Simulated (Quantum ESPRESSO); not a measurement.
CuPd (Skaergaardite):

```
CELL_PARAMETERS angstrom
2.98800 0.00000 0.00000
0.00000 2.98800 0.00000
0.00000 0.00000 2.98800
ATOMIC_POSITIONS crystal
Pd 0.50000 0.50000 0.50000
Cu 0.00000 0.00000 0.00000
```

* Program: Quantum ESPRESSO 7.5
* Task: single point
* Functional: PBEsol
* Potentials or basis: GBRV 1.5 PBEsol
* Cutoff: 762 eV
* Density cutoff: 6095 eV
* k mesh: 9 × 9 × 9
* Occupations: fermi-dirac, width 0.05 eV
* Spin: no spin polarisation

On this cell: pressure -4.3 GPa; largest force zero by symmetry; band gap on the k mesh none (metal or under the smearing width).

The same run follows on a disturbed copy (atoms moved at random, drawn with an rms of 0.05 Å):

```xyz
2
Lattice="2.9880 0.0000 0.0000 0.0000 2.9880 0.0000 0.0000 0.0000 2.9880" Properties=species:S:1:pos:R:3 pbc="T T T"
Pd    1.4926    1.4621    1.5148
Cu   -0.0417   -0.0369   -0.0162
```

Problem. What does the disturbed cell give?

Solution. The energy (extrapolated to zero smearing) moves by +4.9 meV/atom; pressure -4.0 GPa; largest force 0.362 eV/Å; band gap on the k mesh none (metal or under the smearing width).

Forces on the atoms (eV/Å):
```
Pd  -0.265 -0.033 -0.244
Cu   0.265  0.033  0.244
```

Stress tensor (GPa, compression positive):
```
-4.10  0.03  0.21
 0.03 -3.97  0.03
 0.21  0.03 -4.08
```

Of two timed runs behind this (PBEsol single point; inputs of 2 atoms), the shorter took 15 s of wall time and the longer 85 s, on 2 MPI ranks of Arm Neoverse V2. Launch command of the longer: `OMP_NUM_THREADS=1 mpirun -n 2 pw.x -nk 2 -in pw.in > pw.out`. The hosts were shared with other jobs, which can slow a run.
